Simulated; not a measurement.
Bi2Se3 (Paraguanajuatite):

```xyz
5
Lattice="2.0715 1.1960 9.5453 -2.0715 1.1960 9.5453 0.0000 -2.3920 9.5453" Properties=species:S:1:pos:R:3 pbc="T T T"
Bi    0.0000    0.0000   17.1587
Bi    0.0000    0.0000   11.4773
Se    0.0000    0.0000   22.5738
Se    0.0000    0.0000    6.0622
Se    0.0000    0.0000    0.0000
```

Base run:

```yaml
Program: an electronic-structure code
Functional: revPBE
Potentials_or_basis: all-electron LAPW, scalar-relativistic
Cutoff: 207 eV (chosen from the basis error)
Basis_error_allowed: 0.002 eV/atom
k_mesh: 8 × 8 × 8
Occupations: fermi-dirac, width 0.05 eV
Spin: no spin polarisation
```

Its results: band gap on the k mesh 0.27 eV, direct; pressure 3.8 GPa; largest force 0.161 eV/Å.

Q: After a change of settings the same cell gave: band gap on the k mesh 0.14 eV, direct; pressure -0.3 GPa; largest force 0.155 eV/Å. Which change was it?
A. functional from revPBE to LDA
B. functional from revPBE to RPBE
C. functional from revPBE to PBEsol
D. functional from revPBE to PBE

A: C.

PBEsol binds more tightly than revPBE, so the same cell stands under less pressure.

Caveats: spin-orbit coupling is left out, which as a rule narrows the gap of such compounds by several tenths of an eV.

Cost: 7 timed runs behind this (inputs of 5 atoms) took 31 to 60 s of wall time each (median 33 s), on 4 threads of AMD EPYC 7R43 (Zen 3). For example: revPBE band structure, 31 s; RPBE band structure, 32 s; PBE single point, 33 s; PBEsol band structure, 43 s; LDA band structure, 60 s. Each time covers all that its run computed. The hosts were shared with other jobs. The program was a development build.
